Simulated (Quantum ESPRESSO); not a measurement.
## In2Te3 under changes of volume

One of the cells (38.702 Å³/atom); the others are scaled copies at fixed shape and fractional positions:

```xyz
5
Lattice="-2.2371 6.7068 3.2244 2.2371 -6.7068 3.2244 2.2371 6.7068 -3.2244" Properties=species:S:1:pos:R:3 pbc="T T T"
Te    0.0000    4.6619    0.1511
Te    0.0000    0.0000    6.2758
Te    0.0000    8.7517    0.1511
In    2.2371    4.5431   -1.6763
In    0.0000    2.1637    1.5480
```

The cell is a database's computed one.

- Program: Quantum ESPRESSO 7.5
- Functional: LDA
- Potentials or basis: GBRV 1.5 LDA
- Cutoff: 762 eV
- Density cutoff: 6095 eV
- k mesh: 4 × 4 × 4
- Occupations: fermi-dirac, width 0.05 eV
- Spin: no spin polarisation

```csv
volume (Å³/atom),energy over the lowest point (meV/atom),pressure (GPa)
36.380,0.00,-0.9
37.154,5.73,-1.6
37.928,14.98,-2.3
38.702,?,?
39.476,42.41,-3.5
40.250,59.92,-3.9
41.024,79.58,-4.3
```

Q: What does the run at 38.702 Å³/atom give?

A: Energy over the lowest point 27.32 meV/atom; pressure -2.9 GPa.

Worked out: A Birch-Murnaghan fit of order 3 (a polynomial in V^(-2/3)) to the other rows has its minimum at 35.67 Å³/atom, just outside them, with B0 = V·E''(V) = 42 GPa and B' = 4.7 at fixed shape and positions, which overstates the stiffness. It gives 27.32 meV/atom at 38.702 Å³/atom, against the run's 27.32, and -dE/dV = -2.9 GPa, against -2.9.

Energies are extrapolated to zero smearing.

Caveats: all runs use coarse meshes.

Timing: 7 timed runs behind this (LDA single point; inputs of 5 atoms) needed 2.3 to 2.5 min of wall time each (median 2.4 min), on 2 MPI ranks of AMD EPYC 7R43 (Zen 3). Launch command: `OMP_NUM_THREADS=1 mpirun -n 2 pw.x -nk 2 -in pw.in > pw.out`. The hosts were shared with other jobs, which can slow a run.
